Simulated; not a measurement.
Crystal: VSe2.

```
Se V
1.0
     3.35500    0.00000    0.00000
    -1.67750    2.90552    0.00000
     0.00000    0.00000    6.13400
Se V
2 1
Direct
  0.66667 0.33333 0.75000
  0.33333 0.66667 0.25000
  0.00000 0.00000 0.00000
```

Base run:

- Program: an electronic-structure code
- Functional: r2SCAN
- Potentials or basis: built-in PAW
- Cutoff: 500 eV (not typed: the program's choice for these potentials)
- k mesh: 9 × 9 × 5
- Occupations: fermi-dirac, width 0.05 eV
- Spin: collinear spin, ferromagnetic start
- Starting moments: [0.0, 0.0, 2.0] μB

Its results: band gap on the k mesh none (metal or under the smearing width); pressure 3.9 GPa; net moment 1.05 μB per cell; site moments Se -0.12; V +1.17 μB; largest force 0.167 eV/Å.

The run is repeated on the same cell with these changes: functional from r2SCAN to PBE; cutoff from 500 eV (not typed: the program's choice for these potentials) to 420 eV (not typed: the program's choice for these potentials); occupations from fermi-dirac, width 0.05 eV to gaussian, width 0.012 eV. What comes out?

Band gap on the k mesh none (metal or under the smearing width); pressure 2.9 GPa; net moment 0.70 μB per cell; site moments Se -0.04; V +0.67 μB; largest force 0.361 eV/Å.

Caveats: the magnetic or orbital state may not be the lowest (some runs); the PAW data sets come from PBE, with cores solved anew for the run's functional, which leaves a small shift of forces and pressure (some runs); this functional lacks dispersion, which binds the layers, so the pressure and a relaxed spacing across them are unreliable (some runs).

Wall-clock times with 3 atoms in the input: PBE single point, 8.1 s; r2SCAN band structure, 42 s. They ran on 2 threads of Arm Neoverse V1. Launch command: `dft run input.yaml --threads 2 --pin off --max-ram 5632MiB --backend cpu --events-out ev --progress --plain --runs-dir out`. Each time covers all that its run computed. The hosts were shared, so the times are rough. The program was a development build.
